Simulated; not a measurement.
# TaAl3 (I4/mmm): convergence with wavefunction cutoff

Aim: find how far wavefunction cutoff must go before the results for TaAl3 settle, at PBEsol. This setting moves, with any that are tied to it; all else stays.

All numbers are computed with an electronic-structure code; they aren't measurements. Logs are shortened: lines on timing, memory, paths and dates and some standing lists are left out, and cuts for length are marked.

## Step 1: The crystal as given

It takes space group I4/mmm (No. 139, tetragonal). The conventional cell has a = 3.841 Å, b = 3.841 Å, c = 8.540 Å, α = 90.00°, β = 90.00°, γ = 90.00°. Ta (site symmetry 4/mmm) has 12 Al at 2.72 to 2.87 Å as nearest neighbours. Al (site symmetry -4m2) is surrounded by 8 Al at 2.72 to 2.87 Å and 4 Ta at 2.87 Å. Al (site symmetry 4/mmm) is surrounded by 4 Ta at 2.72 Å and 8 Al at 2.87 Å.

## Step 2: With wavefunction cutoff 200 eV

input.yaml

```yaml
crystal:
  lattice:
    - [-1.9206, 1.9206, 4.2701]
    - [1.9206, -1.9206, 4.2701]
    - [1.9206, 1.9206, -4.2701]
  atoms:
    - { symbol: Ta, position: [0.5, 0.5, 0.0] }
    - { symbol: Al, position: [0.25, 0.75, 0.5] }
    - { symbol: Al, position: [0.75, 0.25, 0.5] }
    - { symbol: Al, position: [0.0, 0.0, 0.0] }
hamiltonian:
  xc: pbesol
  pseudopotentials: { kind: paw }
kpoints:
  mp_grid: { grid: [8, 8, 8] }
scf:
  occupations: { method: fermi_dirac, width: 0.05 }
output:
  forces: true
  stress: true
  eigenvalues: true
basis:
  ecutwfc: "200 eV"
```

Potentials or basis: built-in PAW.

Launch:

```sh
> dft run input.yaml --threads 2 --pin off --max-ram 5632MiB --backend cpu --events-out ev --progress --plain --runs-dir out
```

Log:

```text
Warning: basis.ecutwfc = 200 eV is below the records' recommended 420 eV, and the density's cutoff is lower with it unless basis.ecutrho_ratio is high enough to keep the records' density cutoff: compare with a run at a higher cutoff
Warning: RAYON_NUM_THREADS=2 ignored (pool sized by the plan → 2); use --threads N
Engine: dft, aarch64-unknown-linux-gnu
Pseudopotentials: kind: paw
Pseudopotential: Ta, paw, valence charge 13, recommended cutoff 420 eV (normal), Ta.paw
Pseudopotential: Al, paw, valence charge 3, recommended cutoff 420 eV (normal), Al.paw
Functional definition: PBEsol
  exchange = pbesol_x
  correlation = pbesol_c
Crystal: 4 atoms, lattice volume = 63.005 Å³
Basis set: ecut = 200 eV, 413 PW (Γ), exchange–correlation on 48×48×48 points (8 copies of the dense FFT grid, shifted against one another)
Bands: 15, of which v1, the nominal top of the filled ones, is band 11 counted from 1 (10 counted from 0)
Symmetry: 16 space group operations
Space group: I4/mmm (ITA 139), of the structure as read, at distance tolerance 4.0e-5 Å
k-points: 59 of 512
Non-local potential: Ta, projectors of the file, l = 0: 3, l = 1: 2, l = 2: 2, l = 3: 1
Non-local potential: Al, projectors of the file, l = 0: 2, l = 1: 2, l = 2: 1
PAW form: soft (Blöchl's): semilocal exchange-correlation on the pseudo side does not see the compensation charge
PAW frozen core: Ta, regenerated for the run's functional, and the local potential with it (the file was generated under x = pbe(κ = 0.804, μ = 0.2195149727645171), c = pbe(β = 0.06672455060314922))
PAW frozen core: Al, regenerated for the run's functional, and the local potential with it (the file was generated under x = pbe(κ = 0.804, μ = 0.2195149727645171), c = pbe(β = 0.06672455060314922))
PAW one-centre angular grid: Ta, 590 points (default); XC on 64 Gauss nodes
PAW one-centre angular grid: Al, 110 points (default); XC on 64 Gauss nodes
Initial density: superposition of atomic densities (neutral atoms: chi_scale 0, normalization atom), corrected by the library's trained network
Initial wavefunctions: pseudopotential atomic-orbital guess
Functional: x = pbesol(κ = 0.804, μ = 0.12345679012345678), c = pbesol(β = 0.046)
SCF iter   1: F=—  HF=-11379.147373 eV  |F-HF|=—  |Δ(HF+E_count)|=         —  Δρ=1.81e-2  dr2=8.70e-2  ethr=1.77e-3  ⟨swp⟩=5.9  Hψ=5074  notcnv=0
preconditioner: auto → Kerker (q_TF=auto, 2.289 Å⁻¹)  [metal: Δε(μ)=0.049 eV  Ē_g=6.115 eV  σ=0.050 eV  W_gap=0.24  n_scr=10 (ndim 8)  ℏωp=17.5 eV  f_vac=0.000  D(μ)=0.51/eV (n_scr^D=0)]
SCF iter   2: F=—  HF=-11379.118143 eV  |F-HF|=—  |Δ(HF+E_count)|=   2.92e-2  Δρ=9.65e-3  dr2=2.71e-2  ethr=3.95e-4  ⟨swp⟩=1.6  Hψ=1413  notcnv=0
SCF iter   3: F=—  HF=-11379.105994 eV  |F-HF|=—  |Δ(HF+E_count)|=   1.21e-2  Δρ=5.12e-4  dr2=1.72e-4  ethr=1.23e-4  ⟨swp⟩=2.0  Hψ=1696  notcnv=0
SCF iter   4: F=—  HF=-11379.105936 eV  |F-HF|=—  |Δ(HF+E_count)|=   5.83e-5  Δρ=2.17e-4  dr2=2.95e-5  ethr=7.83e-7  ⟨swp⟩=2.9  Hψ=1507  notcnv=0
SCF iter   5: F=—  HF=-11379.105903 eV  |F-HF|=—  |Δ(HF+E_count)|=   3.26e-5  Δρ=2.95e-5  dr2=6.50e-7  ethr=1.34e-7  ⟨swp⟩=2.0  Hψ=1158  notcnv=0
SCF iter   6: F=-11379.105903 eV  HF=-11379.105903 eV  |F-HF|=8.64e-9  |Δ(HF+E_count)|=   3.08e-7  Δρ=3.42e-6  dr2=1.25e-8  ethr=4.55e-10  ⟨swp⟩=4.7  Hψ=3385  notcnv=0
SCF 1 converged in 6 iterations: F = -11379.105903 eV  dr2 = 1.25e-8
SCF converged after 6 iterations
Free energy (F): -11379.105903 eV
Harris-Foulkes:  -11379.105903 eV  (|F-HF|=8.64e-9)
Internal energy: -11379.101405 eV  (E = F + TS)
E sigma→0 (E₀):  -11379.103654 eV
Entropy (-TS):   -0.004498 eV (-1.125 meV/atom)
Fermi energy:    11.826783 eV
--- Per-component energies (eV) ---
  E_band       = -139.053167
  E_kinetic    = 435.241913
  E_local      = -957.598196  (includes V_loc(G=0)·N_el)
  E_nonlocal   = 50.928576
  E_hartree    = 376.334251
  E_xc         = -335.814445
  E_vxc        = -292.407202  (∫ρ·V_xc dr)
  E_paw        = -9638.125294  (= ΣΔE_a)
  E_vpaw       = -127.893670  (= ΣTr[D̂ρ^β])
  E_aug_tail   = 0.003936  (compensation charges beyond the density's cutoff)
  E_ewald      = -1310.343211
  E_core_change = 0.271064  (= ΣΔE_core)
  E_smearing   = -0.004498  (= −TS)
  E_closure    = 0.000000  (closes the sum)
  Σ components = -11379.105903   (vs F -11379.105903, Δ=0.00e0)
--- Forces (eV/Å), atoms counted from 1 ---
  atom   1  Ta     0.00000000     0.00000000     0.00000000
  atom   2  Al     0.00000000     0.00000000     0.00000000
  atom   3  Al     0.00000000    -0.00000000     0.00000000
  atom   4  Al     0.00000000     0.00000000     0.00000000
  max |Σ_I F_I| component: 1.56e-17 eV/Å
--- Stress (GPa, compression-positive) ---
       -0.751587       0.000000       0.000000
        0.000000      -0.751587       0.000000
        0.000000       0.000000      -0.813892
  P = ⅓ Tr σ = -0.7724 GPa (-7.724 kbar)
--- Band table (eV; the first three rows and the last of 59) ---
  k-point 0: bands = ["-56.3689", "-22.6842", "-22.6842", "-22.4878", "0.7978", "7.7023", "8.9118", "8.9328", "9.6001", "9.6001", "11.9315", "13.1731", "13.1731", "13.4461", "13.7633"]
  k-point 1: bands = ["-56.3686", "-22.6854", "-22.6799", "-22.4629", "1.1571", "8.0315", "8.3446", "8.7597", "8.8481", "10.2362", "10.4828", "13.4095", "13.5430", "13.5656", "14.6760"]
  k-point 2: bands = ["-56.3679", "-22.6823", "-22.6710", "-22.4560", "2.1902", "7.5184", "7.8551", "8.3198", "8.7753", "9.1477", "10.3890", "12.8779", "13.7878", "14.1257", "15.1802"]
  k-point 58: bands = ["-56.3685", "-22.6047", "-22.6047", "-22.4347", "2.9188", "3.0908", "8.3026", "10.4779", "10.5344", "10.5344", "11.7703", "11.7703", "12.1712", "14.6603", "17.2423"]
```

Wall time 0.76 s (2 threads of Arm Neoverse V2, shared host); peak memory 0.28 GiB.

What came out:

```yaml
Free_energy: -11379.1059 eV
Pressure: -0.8 GPa
Band_gap_on_the_k_mesh: none (metal or under the smearing width)
```

## Step 3: With wavefunction cutoff 250 eV

Changes to input.yaml since step 2:

```diff
@@ -22,2 +22,2 @@
 basis:
-  ecutwfc: "200 eV"
+  ecutwfc: "250 eV"
```

Potentials or basis: built-in PAW.

Launch:

```sh
> dft run input.yaml --threads 2 --pin off --max-ram 5632MiB --backend cpu --events-out ev --progress --plain --runs-dir out
```

Run time: 0.91 s. Hardware: 2 threads of Arm Neoverse V2, shared host; peak memory 0.3 GiB.

Results:

* Free energy: -11380.8975 eV
* Pressure: 0.5 GPa
* Band gap on the k mesh: none (metal or under the smearing width)

## Step 4: With wavefunction cutoff 300 eV

Changes to input.yaml since step 3:

```diff
@@ -22,2 +22,2 @@
 basis:
-  ecutwfc: "250 eV"
+  ecutwfc: "300 eV"
```

Launch:

```sh
> dft run input.yaml --threads 2 --pin off --max-ram 5632MiB --backend cpu --events-out ev --progress --plain --runs-dir out
```

Wall time 1 s (2 threads of Arm Neoverse V2, shared host); peak memory 0.32 GiB.

What came out:

```
Free energy            : -11381.3034 eV
Pressure               : -1.1 GPa
Band gap on the k mesh : none (metal or under the smearing width)
```

## Step 5: With wavefunction cutoff 350 eV

Changes to input.yaml since step 4:

```diff
@@ -22,2 +22,2 @@
 basis:
-  ecutwfc: "300 eV"
+  ecutwfc: "350 eV"
```

Launch:

```sh
> dft run input.yaml --threads 2 --pin off --max-ram 5632MiB --backend cpu --events-out ev --progress --plain --runs-dir out
```

Wall time 1.3 s (2 threads of Arm Neoverse V2, shared host); peak memory 0.33 GiB.

What came out:

```yaml
Free_energy: -11381.3910 eV
Pressure: -1.5 GPa
Band_gap_on_the_k_mesh: none (metal or under the smearing width)
```

## Step 6: With wavefunction cutoff 400 eV

Changes to input.yaml since step 5:

```diff
@@ -22,2 +22,2 @@
 basis:
-  ecutwfc: "350 eV"
+  ecutwfc: "400 eV"
```

Potentials or basis: built-in PAW.

Launch:

```sh
> dft run input.yaml --threads 2 --pin off --max-ram 5632MiB --backend cpu --events-out ev --progress --plain --runs-dir out
```

Run time: 1.5 s. Hardware: 2 threads of Arm Neoverse V2, shared host; peak memory 0.35 GiB.

The run converged. Its results:

| Quantity | Value |
| --- | --- |
| Free energy | -11381.4133 eV |
| Pressure | -1.5 GPa |
| Band gap on the k mesh | none (metal or under the smearing width) |

## Step 7: With wavefunction cutoff 450 eV

Changes to input.yaml since step 6:

```diff
@@ -22,2 +22,2 @@
 basis:
-  ecutwfc: "400 eV"
+  ecutwfc: "450 eV"
```

Launch:

```sh
> dft run input.yaml --threads 2 --pin off --max-ram 5632MiB --backend cpu --events-out ev --progress --plain --runs-dir out
```

Run time: 1.7 s. Hardware: 2 threads of Arm Neoverse V2, shared host; peak memory 0.36 GiB.

Results (log left out):

```
Free energy            : -11381.4174 eV
Pressure               : -1.5 GPa
Band gap on the k mesh : none (metal or under the smearing width)
```

## Step 8: With wavefunction cutoff 500 eV

Changes to input.yaml since step 7:

```diff
@@ -22,2 +22,2 @@
 basis:
-  ecutwfc: "450 eV"
+  ecutwfc: "500 eV"
```

Launch:

```sh
> dft run input.yaml --threads 2 --pin off --max-ram 5632MiB --backend cpu --events-out ev --progress --plain --runs-dir out
```

Wall time 1.8 s (2 threads of Arm Neoverse V2, shared host); peak memory 0.38 GiB.

The run converged. Its results:

- Free energy: -11381.4176 eV
- Pressure: -1.5 GPa
- Band gap on the k mesh: none (metal or under the smearing width)

## Step 9: With wavefunction cutoff 600 eV

Changes to input.yaml since step 8:

```diff
@@ -22,2 +22,2 @@
 basis:
-  ecutwfc: "500 eV"
+  ecutwfc: "600 eV"
```

Potentials or basis: built-in PAW.

Launch:

```sh
> dft run input.yaml --threads 2 --pin off --max-ram 5632MiB --backend cpu --events-out ev --progress --plain --runs-dir out
```

Wall time 2.1 s (2 threads of Arm Neoverse V2, shared host); peak memory 0.43 GiB.

Results (log left out):

```yaml
Free_energy: -11381.4182 eV
Pressure: -1.5 GPa
Band_gap_on_the_k_mesh: none (metal or under the smearing width)
```

## Step 10: With wavefunction cutoff 800 eV

Changes to input.yaml since step 9:

```diff
@@ -22,2 +22,2 @@
 basis:
-  ecutwfc: "600 eV"
+  ecutwfc: "800 eV"
```

Launch:

```sh
> dft run input.yaml --threads 2 --pin off --max-ram 5632MiB --backend cpu --events-out ev --progress --plain --runs-dir out
```

Run time: 2.8 s. Hardware: 2 threads of Arm Neoverse V2, shared host; peak memory 0.47 GiB.

Results (log left out):

- Free energy: -11381.4186 eV
- Pressure: -1.5 GPa
- Band gap on the k mesh: none (metal or under the smearing width)

## Step 11: Summary

```
wavefunction cutoff  energy less the tightest run, at zero smearing (meV/atom)  pressure (GPa)  SCF cycles  CPU time (s)  peak memory (GiB)
             200 eV                                                     578.17           -0.77           6           1.3               0.28
             250 eV                                                     130.26            0.47           6           1.6                0.3
             300 eV                                                      28.80           -1.14           6           1.9               0.32
             350 eV                                                       6.90           -1.46           6           2.4               0.33
             400 eV                                                       1.31           -1.47           6           2.8               0.35
             450 eV                                                       0.30           -1.47           6           3.2               0.36
             500 eV                                                       0.24           -1.47           6           3.4               0.38
             600 eV                                                       0.09           -1.47           6           4.1               0.43
             800 eV                                                       0.00           -1.47           6           5.5               0.47
```

Against the tightest run, the energy stays within 1 meV/atom from 450 eV on; the pressure stays within 0.1 GPa from 350 eV on. The tightest run that finished is the yardstick and may itself not be fully converged.

Caveats: the PAW data sets come from PBE, with cores solved anew for the run's functional, which leaves a small shift of forces and pressure.
